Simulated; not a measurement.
ScCu: what changed settings do

The reference input for the program (plane-wave DFT with PAW):

```yaml
crystal:
  lattice:
    - [3.256, 0.0, 0.0]
    - [0.0, 3.256, 0.0]
    - [0.0, 0.0, 3.256]
  atoms:
    - { symbol: Sc, position: [0.5, 0.5, 0.5] }
    - { symbol: Cu, position: [0.0, 0.0, 0.0] }
basis:
  ecutwfc: 420
kpoints:
  mp_grid: { grid: [4, 4, 4] }
hamiltonian:
  xc: pbe
scf:
  occupations: { method: gaussian, width: 0.1 }
output:
  forces: true
  stress: true
  eigenvalues: true
```

Command:

```bash
dft run input.yaml --threads 1 --pin off --max-ram 1331MiB --backend cpu --events-out ev --progress --plain --runs-dir out
```

The run converges in 6 SCF iterations on 10 irreducible k-points: pressure 0.33 GPa, no gap.

These settings were drawn at random to show what each does; none of the numbers is a converged property of the crystal. Each trial's input is given as a difference from the reference's; energies are extrapolated to zero smearing where there is one, and pressure is positive in compression. Charged cells sit in a uniform background, and their pressures hang on that convention.

Trial 1:

```diff
 crystal:
   atoms:
-    - { symbol: Sc, position: [0.5, 0.5, 0.5] }
-    - { symbol: Cu, position: [0.0, 0.0, 0.0] }
+    - { symbol: Sc, position: [0.5, 0.5, 0.5], spin: -4.0 }
+    - { symbol: Cu, position: [0.0, 0.0, 0.0], spin: 4.0 }
 kpoints:
-  mp_grid: { grid: [4, 4, 4] }
+  mp_grid: { kspacing: 0.62 }
 scf:
-  occupations: { method: gaussian, width: 0.1 }
+  occupations: { method: fermi_dirac, width: 0.078 }
+  lower_state_search: "off"
+  convergence: { dr2_threshold: "1e-8 eV" }
 output:
+  populations: true
+magnetization:
+  spin_polarized: true
```

The run converges in 22 SCF iterations on 10 irreducible k-points: energy 4.23 meV per atom below the reference, pressure 0.32 GPa, no gap, cell moment 0.00 μB. It warns that the starting moments were lost; that the SCF threshold is loose for the stress.

Trial 2:

```diff
 crystal:
+  symmetry: { time_reversal: false }
 kpoints:
-  mp_grid: { grid: [4, 4, 4] }
+  mp_grid: { kspacing: 1.1 }
 scf:
+  mixing: { algorithm: broyden, beta: 0.17 }
+  max_iter: 89
```

The program refuses the input:

```text
Error: inconsistent input (crystal.symmetry.time_reversal, crystal.symmetry.detect): time_reversal: false is refused where crystal.symmetry.detect is not typed false — with detection left on, false cannot take time reversal from the run: detection, or the section that takes its place, decides whether it is kept …
```

Next try, with these keys changed back:

```diff
 crystal:
-  symmetry: { time_reversal: false }
```

The run converges in 11 SCF iterations on 4 irreducible k-points: energy 86.4 meV per atom above the reference, pressure 0.73 GPa, no gap.

Trial 3:

```diff
 basis:
-  ecutwfc: 420
+  ecutwfc: 360
+  ecutrho_ratio: 3
 kpoints:
-  mp_grid: { grid: [4, 4, 4] }
+  mp_grid: { grid: [6, 6, 6] }
 hamiltonian:
-  xc: pbe
+  xc: lda
 scf:
-  occupations: { method: gaussian, width: 0.1 }
+  occupations: { method: cold }
```

The run converges in 6 SCF iterations on 20 irreducible k-points: pressure -7.37 GPa, no gap. It warns that the cutoff lies under the recommended one, 420 eV for these potentials.

Trial 4 (origin moved):

```diff
 crystal:
   atoms:
-    - { symbol: Sc, position: [0.5, 0.5, 0.5] }
-    - { symbol: Cu, position: [0.0, 0.0, 0.0] }
+    - { symbol: Sc, position: [1.389, 1.456, 1.244] }
+    - { symbol: Cu, position: [0.889, 0.956, 0.744] }
 basis:
+  ecutrho_ratio: 3
 kpoints:
-  mp_grid: { grid: [4, 4, 4] }
+  mp_grid: { grid: [1, 2, 5] }
 scf:
-  occupations: { method: gaussian, width: 0.1 }
+  occupations: { method: fermi_dirac }
+  algorithm: direct_min
+  convergence: { dr2_threshold: "1e-3 eV" }
+  max_iter: 86
```

The run converges in 4 SCF iterations on 6 irreducible k-points: energy 702 meV per atom below the reference, pressure 3.24 GPa, no gap. It warns that the density cutoff lies under the recommended one; that the SCF threshold is loose for the forces; that the SCF threshold is loose for the stress; that the mesh lowers the symmetry.

Trial 5:

```diff
+total_charge: -40
 hamiltonian:
-  xc: pbe
+  xc: blyp
 scf:
+  max_iter: 87
+accuracy: best
```

The program refuses the input:

```text
Error: YAML parse error: error: line 23 column 1: unknown variant `best`, expected one of low, medium, high
```

Next try, with these keys changed back:

```diff
-accuracy: best
```

The run converges in 16 SCF iterations on 10 irreducible k-points: pressure 983 GPa (with the neutralising background of the charged cell), no gap.

Trial 6:

```diff
 basis:
-  ecutwfc: 420
+  ecutwfc: 270
 kpoints:
-  mp_grid: { grid: [4, 4, 4] }
+  mp_grid: { grid: [5, 2, 1] }
 scf:
-  occupations: { method: gaussian, width: 0.1 }
+  occupations: { method: fermi_dirac, width: "3000 K" }
+  mixing: { preconditioner: ldos }
+  initial_density: { chi_scale: 0, normalization: atom }
+  max_iter: 98
+magnetization:
+  spin_polarized: true
```

The run converges in 19 SCF iterations on 6 irreducible k-points: energy 179 meV per atom below the reference (the smearing is far too wide for the extrapolation to zero width), pressure 3.17 GPa, no gap, cell moment 0.00 μB. It warns that the cutoff lies under the recommended one, 420 eV for these potentials; that no starting moments were given; that the state wasn't tested for a lower one; that the mesh lowers the symmetry.

Trial 7:

```diff
 basis:
-  ecutwfc: 420
+  ecutwfc: 290
 scf:
+  n_extra_bands: 12
+  convergence: { dr2_threshold: "1e-3 eV" }
```

The run converges in 6 SCF iterations on 10 irreducible k-points: energy 247 meV per atom above the reference, pressure 0.42 GPa, no gap. It warns that the cutoff lies under the recommended one, 420 eV for these potentials; that the SCF threshold is loose for the forces; that the SCF threshold is loose for the stress.

Trial 8:

```diff
 hamiltonian:
+  dispersion: d3bj
```

The run converges in 6 SCF iterations on 10 irreducible k-points: pressure -4.23 GPa, no gap.

Wall time of the runs with 2 atoms in the input, where recorded: PBE+D3(BJ) single point, 1.7 s; PBE single point (6 runs), 0.84 to 5.6 s each; LDA single point, 2.7 s; BLYP single point, 8 s. They ran on one thread (processor not recorded). Each time covers all that its run computed. The program was a development build.
